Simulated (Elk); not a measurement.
# TbS: near-edge spectrum at the S L2,3 edge

```
Tb S
1.0
     0.00000    2.75800    2.75800
     2.75800    0.00000    2.75800
     2.75800    2.75800    0.00000
Tb S
1 1
Direct
  0.00000 0.00000 0.00000
  0.50000 0.50000 0.50000
```

Atoms are numbered in the order listed.

The geometry is COD entry 9008737, unchecked; take it as a test cell.

Semilocal functionals without a Hubbard term describe localised f shells poorly; where the shell is localised, the real material differs.

Runs of this kind can end on a higher state of the open shell or of the magnetic order, so this needn't be the ground state of the method.

These are results of DFT, PBE, all-electron APW+lo, Dirac cores, scalar-relativistic bands with second-variational spin-orbit coupling in Elk 11.2.3 with local patches, not measurements.

The runs use a Γ-centred 10×10×10 k mesh, Fermi–Dirac smearing of 0.272 eV, R·Kmax = 8 on the mean sphere radius, lmax = 10, spin-polarised from start moments Tb1 up, magnetisation along z, ending with a spin moment of 5.53 μB in the cell; Elk's stock basis has no local orbital for empty d or f shells, so empty levels can lie too high; no run of a second program bears this one out, and levels, gaps and moments can depend on Elk's basis and start; Elk's second-variational spin–orbit coupling lacks p1/2 local orbitals, so p splittings of heavy atoms come out low, by 10 to 20 %.

The S 2p shell is put among the bands by a local orbital, and Im ε is summed over dipole transitions between independent particles: no core hole and no many-body shifts, Lorentzian width 0.27 eV, then smoothed by a Gaussian of σ = 0.45 eV. The mean is that of the xx, yy and zz components. Energies count from the threshold (the core level to the lowest empty state), 151 eV on the Kohn–Sham scale; measured edges lie higher. Transitions from the deeper spin–orbit partner start 1.3 eV higher, and overlap the range shown. Heights depend on the basis, and the smearing of the occupations adds weight just under the threshold. Peak positions grow less certain, by 1 to 2 eV, past some 12 eV over an onset, and fine ripples come from the finite k mesh.

(1) Where do the distinct peaks (prominence of 5 units or more within the range shown) of the orientation-averaged spectrum lie (height, with the largest as 100)?

(2) Tabulate the spectrum, scaled to 100 at the maximum of the mean.

Answers

(1) 4.7 eV (92), 10.2 eV (58), 13.9 eV (100).

(2) 
```json
{"E − threshold (eV)": "-1.5", "mean": "5"}
{"E − threshold (eV)": "-0.8", "mean": "7"}
{"E − threshold (eV)": "-0.1", "mean": "12"}
{"E − threshold (eV)": "0.6", "mean": "20"}
{"E − threshold (eV)": "1.4", "mean": "30"}
{"E − threshold (eV)": "2.1", "mean": "45"}
{"E − threshold (eV)": "2.8", "mean": "61"}
{"E − threshold (eV)": "3.5", "mean": "78"}
{"E − threshold (eV)": "4.2", "mean": "89"}
{"E − threshold (eV)": "4.9", "mean": "91"}
{"E − threshold (eV)": "5.6", "mean": "81"}
{"E − threshold (eV)": "6.3", "mean": "67"}
{"E − threshold (eV)": "7.0", "mean": "55"}
{"E − threshold (eV)": "7.8", "mean": "47"}
{"E − threshold (eV)": "8.5", "mean": "47"}
{"E − threshold (eV)": "9.2", "mean": "51"}
{"E − threshold (eV)": "9.9", "mean": "57"}
{"E − threshold (eV)": "10.6", "mean": "57"}
{"E − threshold (eV)": "11.3", "mean": "53"}
{"E − threshold (eV)": "12.0", "mean": "57"}
{"E − threshold (eV)": "12.7", "mean": "78"}
{"E − threshold (eV)": "13.4", "mean": "97"}
{"E − threshold (eV)": "14.2", "mean": "98"}
{"E − threshold (eV)": "14.9", "mean": "88"}
{"E − threshold (eV)": "15.6", "mean": "76"}
{"E − threshold (eV)": "16.3", "mean": "68"}
{"E − threshold (eV)": "17.0", "mean": "66"}
{"E − threshold (eV)": "17.7", "mean": "68"}
```

Timing: the Elk run behind this (2 atoms in its input) took 12 min (wall time) on one thread (processor not recorded). The command was `OMP_NUM_THREADS=1 elk`.
